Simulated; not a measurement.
The system is EuFe2As2.

```
CELL_PARAMETERS angstrom
0.00000 2.77730 6.02950
2.74915 0.00000 6.02950
2.74915 2.77730 0.00000
ATOMIC_POSITIONS crystal
Eu 0.00000 0.00000 0.00000
As 0.63680 0.63680 0.36320
As 0.36320 0.36320 0.63680
Fe 0.25000 0.25000 0.25000
Fe 0.75000 0.75000 0.75000
```

Program: an electronic-structure code. Alike in all runs: task projected density of states; potentials or basis built-in PAW; spin collinear, ferromagnetic start; cell as given; k mesh 7 × 7 × 7; smearing fermi-dirac 0.05 eV.

Problem. Order these runs on this cell by their pressure, lowest first.
A. level LDA; cutoff (eV) 420
B. level PBEsol; cutoff (eV) 420
C. level r2SCAN; cutoff (eV) 500

Solution. A (-14.3 GPa), B (-10.9 GPa), C (1.7 GPa).

Caveats: spin-orbit coupling is left out, which moves the levels of the heavy elements; without U or exact exchange the f levels are misplaced, which can close gaps and shift moments and volumes; only a ferromagnetic start was run, and an antiferromagnetic order may lie lower in energy; the PAW data sets come from PBE, with cores solved anew for the run's functional, which leaves a small shift of forces and pressure; forces of over 1 eV/Å show positions far from the minimum, so gaps and moduli don't describe the material at rest; the magnetic or orbital state may not be the lowest (some runs).

Time and hardware: 3 timed runs behind this (inputs of 5 atoms) needed 2 to 4.2 min of wall time each, on 2 threads of Arm Neoverse V2. Launch command: `dft run input.yaml --threads 2 --pin off --max-ram 5632MiB --backend cpu --events-out ev --progress --plain --runs-dir out`. The hosts were shared, so the times are rough. The program was a development build.
